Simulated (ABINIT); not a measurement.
# Mo2C (P-3m1) in ABINIT: single point with LDA

Aim: the single point of Mo2C with LDA.

Everything below comes from runs of ABINIT 10.8.3 (patched build). Logs are shortened: lines on timing, memory, paths and dates and some standing lists are left out, and cuts for length are marked. The log counts tension as positive stress, the text compression.

### Step 1. Starting point

It takes space group P-3m1 (No. 164, trigonal). Conventional cell: a = 3.056 Å, b = 3.056 Å, c = 4.639 Å, α = 90.00°, β = 90.00°, γ = 120.00°. Mo (site symmetry 3m) is surrounded by 3 C at 2.11 Å. C (site symmetry -3m) is surrounded by 6 Mo at 2.11 Å.

The cell comes from a database or a generator and needn't be the stable form of this composition.

### Step 2. Single point, LDA

run.abi reads:

```
# Pseudopotentials
pp_dirpath "./"
pseudos "Mo_sc.hgh, C.hgh"

# Structure
acell 5.7750969593 5.7750969592 8.7663579505
rprim
     1.0000000000     0.0000000000     0.0000000000
    -0.5000000000     0.8660254038     0.0000000000
     0.0000000000     0.0000000000     1.0000000000
ntypat 2
znucl 42 6
natom 3
typat 1 1 2
xred
     0.6666666667     0.3333333333     0.7502315700
     0.3333333333     0.6666666667     0.2497684300
     0.0000000000     0.0000000000     0.5000000000

# Plane-wave basis
ecut 1442.203471 eV

# k points
kptopt 1
ngkpt 8 8 4
nshiftk 1
shiftk 0.0 0.0 0.0

# Exchange and correlation
ixc 7

# Bands and occupations
nband 20
occopt 3
tsmear 0.05 eV

# SCF cycle
nstep 100
tolvrs 1.0e-10

# Output
iomode 3
prtwf 0
prtden 0
prteig 0
prtebands 0
```

Potentials or basis: HGH LDA semicore.

The run is started by

```console
> mpirun --bind-to none -np 4 abinit run.abi > log 2>&1
```

run.abo:

```text
.Version 10.8.3 of ABINIT
 Symmetries : space group P-3 m 1 (#164); Bravais hP (primitive hexag.)
================================================================================
 Values of the parameters that define the memory need of the present run
     intxc =       0    ionmov =       0      iscf =       7    lmnmax =       6
     lnmax =       6     mgfft =      60  mpssoang =       3    mqgrid =    3001
     natom =       3  nloc_mem =       1    nspden =       1   nspinor =       1
    nsppol =       1      nsym =      12    n1xccc =       0    ntypat =       2
    occopt =       3   xclevel =       1
       mpw =        4694          nfft =       96000          nkpt =          35
================================================================================
================================================================================

--------------------------------------------------------------------------------
------------- Echo of variables that govern the present computation ------------
--------------------------------------------------------------------------------
 -outvars: echo values of preprocessed input variables --------
            acell      5.7750969593E+00  5.7750969592E+00  8.7663579505E+00 Bohr
              amu      9.59400000E+01  1.20110000E+01
             ecut      5.30000000E+01 Hartree
              ixc           7
         kptrlatt        8    0    0      0    8    0      0    0    4
          kptrlen      3.50654318E+01
            natom           3
            nband          20
            ngfft          40      40      60
             nkpt          35
            nstep         100
             nsym          12
           ntypat           2
           occopt           3
           prtden           0
        prtebands           0
           prteig           0
            prtwf           0
            rprim      1.0000000000E+00  0.0000000000E+00  0.0000000000E+00
                      -5.0000000000E-01  8.6602540380E-01  0.0000000000E+00
                       0.0000000000E+00  0.0000000000E+00  1.0000000000E+00
          spgroup         164
           tolvrs      1.00000000E-10
           tsmear      1.83746611E-03 Hartree
            typat      1  1  2
           xangst      1.5280248498E+00  8.8220555834E-01  3.4802918784E+00
                       1.7638871927E-11  1.7644111167E+00  1.1586649685E+00
                       0.0000000000E+00  0.0000000000E+00  2.3194784234E+00
            xcart      2.8875484797E+00  1.6671268920E+00  6.5767984884E+00
                       3.3332637112E-11  3.3342537841E+00  2.1895594621E+00
                       0.0000000000E+00  0.0000000000E+00  4.3831789752E+00
             xred      6.6666666667E-01  3.3333333333E-01  7.5023157000E-01
                       3.3333333333E-01  6.6666666667E-01  2.4976843000E-01
                       0.0000000000E+00  0.0000000000E+00  5.0000000000E-01
            znucl       42.00000    6.00000

================================================================================

 chkinp: Checking input parameters for consistency.

================================================================================
== DATASET  1 ==================================================================

--- !DatasetInfo
iteration_state: {dtset: 1, }
dimensions: {natom: 3, nkpt: 35, mband: 20, nsppol: 1, nspinor: 1, nspden: 1, mpw: 4694, }
cutoff_energies: {ecut:  53.0, pawecutdg:  -1.0, }
electrons: {nelect:   3.20000000E+01, charge:   0.00000000E+00, occopt:   3.00000000E+00, tsmear:   1.83746611E-03, }
meta: {optdriver: 0, ionmov: 0, optcell: 0, iscf: 7, paral_kgb: 0, }
...

 Exchange-correlation functional for the present dataset will be:
  LDA: Perdew-Wang 92 LSD fit to Ceperley-Alder data - ixc=7
  J.P.Perdew and Y.Wang, PRB 45, 13244 (1992)

 Real(R)+Recip(G) space primitive vectors, cartesian coordinates (Bohr,Bohr^-1):
 R(1)=  5.7750970  0.0000000  0.0000000  G(1)=  0.1731573  0.0999724  0.0000000
 R(2)= -2.8875485  5.0013807  0.0000000  G(2)=  0.0000000  0.1999448  0.0000000
 R(3)=  0.0000000  0.0000000  8.7663580  G(3)=  0.0000000  0.0000000  0.1140725
 Unit cell volume ucvol=  2.5320273E+02 bohr^3
 Angles (23,13,12)=  9.00000000E+01  9.00000000E+01  1.20000000E+02 degrees

 getcut: wavevector=  0.0000  0.0000  0.0000  ngfft=  40  40  60
         ecut(hartree)=     53.000   => boxcut(ratio)=   2.08847

--- Pseudopotential description ------------------------------------------------
- pspini: atom type   1  psp file is ./Mo_sc.hgh
    3    1    2    0      2001   0.00000      pspcod,pspxc,lmax,lloc,mmax,r2well

 pspatm : COMMENT -
  the projectors are not normalized,
  so that the KB energies are not consistent with
  definition in PRB44, 8503 (1991).
  However, this does not influence the results obtained hereafter.

- pspini: atom type   2  psp file is ./C.hgh
    3    1    1    0      2001   0.00000      pspcod,pspxc,lmax,lloc,mmax,r2well

 pspatm : COMMENT -
  the projectors are not normalized,
  so that the KB energies are not consistent with
  definition in PRB44, 8503 (1991).
  However, this does not influence the results obtained hereafter.

   2.69659630E+03                                ecore*ucvol(ha*bohr**3)
--------------------------------------------------------------------------------

================================================================================

--- !BeginCycle
iteration_state: {dtset: 1, }
solver: {iscf: 7, nstep: 100, nline: 4, wfoptalg: 0, }
tolerances: {tolvrs: 1.00E-10, }
...

     iter   Etot(hartree)      deltaE(h)  residm     vres2
 ETOT  1  -139.22234061914    -1.392E+02 3.461E-01 1.860E+04
 ETOT  2  -140.03106227987    -8.087E-01 5.776E-02 2.046E+04
 ETOT  3  -142.22840658645    -2.197E+00 7.913E-02 4.832E+02
 ETOT  4  -142.27347991482    -4.507E-02 2.917E-02 1.179E+01
 ETOT  5  -142.27500602674    -1.526E-03 4.581E-02 3.188E+00
 ETOT  6  -142.27535550608    -3.495E-04 1.016E-02 8.630E-02
 ETOT  7  -142.27536958050    -1.407E-05 3.743E-03 1.630E-02
 ETOT  8  -142.27537105567    -1.475E-06 1.129E-03 1.040E-03
 ETOT  9  -142.27537113899    -8.332E-08 1.310E-03 4.709E-06
 ETOT 10  -142.27537114039    -1.399E-09 2.950E-04 3.175E-08
 ETOT 11  -142.27537114045    -6.847E-11 3.582E-04 2.427E-08
 ETOT 12  -142.27537114046    -8.157E-12 7.449E-05 2.037E-09
 ETOT 13  -142.27537114046    -2.046E-12 9.912E-05 1.750E-11

 At SCF step   13       vres2   =  1.75E-11 < tolvrs=  1.00E-10 =>converged.

 Cartesian components of stress tensor (hartree/bohr^3)
  sigma(1 1)=  2.59132910E-04  sigma(3 2)=  0.00000000E+00
  sigma(2 2)=  2.59132910E-04  sigma(3 1)=  0.00000000E+00
  sigma(3 3)=  3.24327383E-04  sigma(2 1)= -4.23081032E-13

--- !ResultsGS
iteration_state: {dtset: 1, }
comment   : Summary of ground state results
lattice_vectors:
- [  5.7750970,   0.0000000,   0.0000000, ]
- [ -2.8875485,   5.0013807,   0.0000000, ]
- [  0.0000000,   0.0000000,   8.7663580, ]
lattice_lengths: [   5.77510,    5.77510,    8.76636, ]
lattice_angles: [ 90.000,  90.000, 120.000, ] # degrees, (23, 13, 12)
lattice_volume:   2.5320273E+02
convergence: {deltae: -2.046E-12, res2:  1.750E-11, residm:  9.912E-05, diffor: null, }
etotal    :  -1.42275371E+02
entropy   :   0.00000000E+00
fermie    :   3.96137804E-01
cartesian_stress_tensor: # hartree/bohr^3
- [  2.59132910E-04,  -4.23081032E-13,   0.00000000E+00, ]
- [ -4.23081032E-13,   2.59132910E-04,   0.00000000E+00, ]
- [  0.00000000E+00,   0.00000000E+00,   3.24327383E-04, ]
pressure_GPa:  -8.2633E+00
xred      :
- [  6.6667E-01,   3.3333E-01,   7.5023E-01, Mo]
- [  3.3333E-01,   6.6667E-01,   2.4977E-01, Mo]
- [  0.0000E+00,   0.0000E+00,   5.0000E-01,  C]
cartesian_forces: # hartree/bohr
- [  2.33125542E-29,  -3.14055221E-29,  -3.90692206E-03, ]
- [ -2.33125542E-29,  -4.48650316E-30,   3.90692206E-03, ]
- [ -0.00000000E+00,   3.58920253E-29,  -0.00000000E+00, ]
force_length_stats: {min:   3.58920253E-29, max:   3.90692206E-03, mean:   2.60461470E-03, }
...

 Integrated electronic density in atomic spheres:
 ------------------------------------------------
 Atom  Sphere_radius  Integrated_density
    1        2.00000         10.52324585
    2        2.00000         10.52324585
    3        2.00000          4.16673974
================================================================================

 ----iterations are completed or convergence reached----

 Mean square residual over all n,k,spin=   28.008E-08; max=  99.122E-06
 reduced coordinates (array xred) for    3 atoms
       0.666666666667      0.333333333333      0.750231570000
       0.333333333333      0.666666666667      0.249768430000
       0.000000000000      0.000000000000      0.500000000000
 rms dE/dt=  1.6145E-02; max dE/dt=  3.4249E-02; dE/dt below (all hartree)
    1      -0.000000000000      0.000000000000      0.034249477236
    2       0.000000000000      0.000000000000     -0.034249477236
    3       0.000000000000      0.000000000000      0.000000000000

 cartesian coordinates (angstrom) at end:
    1      1.52802484978058     0.88220555834474     3.48029187839389
    2      0.00000000001764     1.76441111668947     1.15866496848192
    3      0.00000000000000     0.00000000000000     2.31947842343790

 cartesian forces (hartree/bohr) at end:
    1      0.00000000000000    -0.00000000000000    -0.00390692205699
    2     -0.00000000000000    -0.00000000000000     0.00390692205699
    3     -0.00000000000000     0.00000000000000    -0.00000000000000
 frms,max,avg= 1.8417407E-03 3.9069221E-03   0.000E+00  0.000E+00  0.000E+00 h/b

 cartesian forces (eV/Angstrom) at end:
    1      0.00000000000000    -0.00000000000000    -0.20090200977542
    2     -0.00000000000000    -0.00000000000000     0.20090200977542
    3     -0.00000000000000     0.00000000000000    -0.00000000000000
 frms,max,avg= 9.4706116E-02 2.0090201E-01   0.000E+00  0.000E+00  0.000E+00 e/A
 length scales=  5.775096959300  5.775096959200  8.766357950500 bohr
              =  3.056049699544  3.056049699491  4.638956846876 angstroms
 Fermi (or HOMO) energy (hartree) =   0.39614   Average Vxc (hartree)=  -0.49530
 Eigenvalues (hartree) for nkpt=  35  k points:
 kpt#   1, nband= 20, wtk=  0.00391, kpt=  0.0000  0.0000  0.0000 (reduced coord)
  -1.84162   -1.83547   -0.91980   -0.89341   -0.89341   -0.88793   -0.88793   -0.88215
  -0.08083    0.12923    0.21126    0.21126    0.30603    0.34825    0.34926    0.34926
   0.35687    0.35687    0.41600    0.41600
      occupation numbers for kpt#   1
   2.00000    2.00000    2.00000    2.00000    2.00000    2.00000    2.00000    2.00000
   2.00000    2.00000    2.00000    2.00000    2.00000    2.00000    2.00000    2.00000
   2.00000    2.00000    0.00004    0.00004
 prteigrs : prtvol=0 or 1, do not print more k-points.

--- !EnergyTerms
iteration_state     : {dtset: 1, }
comment             : Components of total free energy in Hartree
kinetic             :  4.87771246934227E+01
hartree             :  1.99939355773967E+01
xc                  : -1.73742895304785E+01
Ewald energy        : -1.23705848314826E+02
psp_core            :  1.06499493417741E+01
local_psp           : -6.30905146296738E+01
non_local_psp       : -1.75253129754099E+01
internal            : -1.42274955837795E+02
'-kT*entropy'       : -4.15302669850826E-04
total_energy        : -1.42275371140465E+02
total_energy_eV     : -3.87151007739349E+03
band_energy         : -1.46238677531625E+01
...

 Cartesian components of stress tensor (hartree/bohr^3)
  sigma(1 1)=  2.59132910E-04  sigma(3 2)=  0.00000000E+00
  sigma(2 2)=  2.59132910E-04  sigma(3 1)=  0.00000000E+00
  sigma(3 3)=  3.24327383E-04  sigma(2 1)= -4.23081032E-13

-Cartesian components of stress tensor (GPa)         [Pressure= -8.2633E+00 GPa]
- sigma(1 1)=  7.62395342E+00  sigma(3 2)=  0.00000000E+00
- sigma(2 2)=  7.62395342E+00  sigma(3 1)=  0.00000000E+00
- sigma(3 3)=  9.54204106E+00  sigma(2 1)= -1.24474737E-08

== END DATASET(S) ==============================================================
================================================================================

 -outvars: echo values of variables after computation  --------
            acell      5.7750969593E+00  5.7750969592E+00  8.7663579505E+00 Bohr
           etotal     -1.4227537114E+02
            fcart      2.3312554249E-29 -3.1405522100E-29 -3.9069220570E-03
                      -2.3312554249E-29 -4.4865031568E-30  3.9069220570E-03
                      -0.0000000000E+00  3.5892025257E-29 -0.0000000000E+00
            rprim      1.0000000000E+00  0.0000000000E+00  0.0000000000E+00
                      -5.0000000000E-01  8.6602540380E-01  0.0000000000E+00
                       0.0000000000E+00  0.0000000000E+00  1.0000000000E+00
           strten      2.5913290977E-04  2.5913290971E-04  3.2432738342E-04
                       0.0000000000E+00  0.0000000000E+00 -4.2308103218E-13
           xangst      1.5280248498E+00  8.8220555834E-01  3.4802918784E+00
                       1.7638871927E-11  1.7644111167E+00  1.1586649685E+00
                       0.0000000000E+00  0.0000000000E+00  2.3194784234E+00
             xred      6.6666666667E-01  3.3333333333E-01  7.5023157000E-01
                       3.3333333333E-01  6.6666666667E-01  2.4976843000E-01
                       0.0000000000E+00  0.0000000000E+00  5.0000000000E-01
 Calculation completed.
```

Run time: 31 s. Hardware: 4 MPI ranks of Arm Neoverse V1, shared host; peak memory 0.32 GiB.

What came out:

| Property | Result |
| --- | --- |
| Free energy | -3871.5101 eV |
| Pressure | -8.3 GPa |
| Largest force | 0.201 eV/Å |
| Band gap on the k mesh | none (metal or under the smearing width) |
| Valence electrons inside the program's atomic spheres | Mo 10.52; C 4.17 |

Forces on the atoms (eV/Å):
```
Mo   0.000  0.000 -0.201
Mo   0.000  0.000  0.201
C    0.000  0.000  0.000
```

Caveat: HGH potentials are hard and often keep d shells in the core, so these values are rough.
